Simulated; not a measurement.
Find the missing element

Cell vectors (Å):

```
0.0000 2.8284 2.8284
2.8284 0.0000 2.8284
2.8284 2.8284 0.0000
```

| atom | a | b | c |
| --- | --- | --- | --- |
| X | 0.0000 | 0.0000 | 0.0000 |
| Te | 0.7500 | 0.7500 | 0.7500 |

These are results of r²SCAN, all-electron LAPW, scalar-relativistic, not measurements. k mesh 8×8×8, strains of ±0.003, fixed occupations.

Elastic constants of a crystal by Kohn-Sham DFT: slopes of the stress over finite engineering strains of the given cell, Voigt indices, Cartesian axes as in the cell vectors.

| index | elastic (GPa) |
| --- | --- |
| 11 | 101.5 |
| 12 | 38.4 |
| 44 | 52.4 |

Question: All X atoms are one element. Which one was computed?

Answer: Be; the crystal is BeTe (F-43m).

Limits of these numbers: constants at zero field, no piezoelectric stiffening.

Time and hardware: the r2SCAN elastic-constant run behind this (2 atoms in its input) took 6.3 min of wall time on one thread of Arm Neoverse N1, with a peak memory of 0.46 GiB. The host was shared, so the time is rough. The program was a development build.
